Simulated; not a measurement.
## Cancellation of cutoff errors in CaSi₂

Method: DFT PBEsol, scalar-relativistic, plane waves, PAW.

```xyz
6
Lattice="1.9348 1.1171 10.1159 -1.9348 1.1171 10.1159 0.0000 -2.2341 10.1159" Properties=species:S:1:pos:R:3 pbc="T T T"
Ca    0.0000    0.0000   27.9224
Ca    0.0000    0.0000    2.4254
Si    0.0000    0.0000   19.8313
Si    0.0000    0.0000   10.5165
Si    0.0000    0.0000    5.5329
Si    0.0000    0.0000   24.8149
```

The Γ-centred k-mesh is 12×12×12. The occupation rule is Gaussian smearing, 0.1 eV and the spin treatment is unpolarised.

A second cell has all atoms moved and the lattice slightly strained:

```yaml
crystal:
  lattice:
    - [1.91951, 1.20821, 10.24565]
    - [-1.95983, 1.20366, 10.25386]
    - [-0.02410, -2.10995, 10.21642]
  atoms:
    - { symbol: Ca, position: [0.92783, 0.91101, 0.92099] }
    - { symbol: Ca, position: [0.08494, 0.10549, 0.06040] }
    - { symbol: Si, position: [0.65396, 0.66242, 0.64533] }
    - { symbol: Si, position: [0.33744, 0.35967, 0.33481] }
    - { symbol: Si, position: [0.21370, 0.20839, 0.13123] }
    - { symbol: Si, position: [0.83615, 0.80199, 0.82095] }
```

It ran on a 8×8×8 mesh, another than the first cell's, which shifts the difference by nearly the same amount at every cutoff. Both were run at several values of the cutoff; energies per atom at zero smearing, errors against the largest value (600 eV), which isn't proved converged itself.

```csv
cutoff,"error, first cell (meV)","error, second cell (meV)"
200 eV,568.76,571.89
250 eV,100.48,101.13
300 eV,20.19,20.04
350 eV,3.59,3.57
420 eV,0.24,0.24
```

Question: At the largest value the second cell lies 43.72 meV/atom above the first. What is the error of that difference at each value, and where does each quantity come within 1 meV/atom?

Answer: The error of the difference is the second cell's error less the first's:
```
cutoff difference (meV) its error (meV)
200 eV             46.85             3.13
250 eV             44.38             0.65
300 eV             43.58            -0.14
350 eV             43.70            -0.02
420 eV             43.73             0.01
```

The first cell's total energy stays within 1 meV/atom from 420 eV on, the difference from 250 eV on. Most of the error cancels, by a factor of about 154 in the median. A missing short wave mostly misdescribes the region near each nucleus, which both cells share; what doesn't cancel comes largely from the change of volume and bonding.

Cost: 12 timed runs behind this (PBEsol single point; inputs of 6 atoms) took 22 s to 1.9 min of wall time each (median 43 s), on one thread (processor not recorded). The program was a development build.
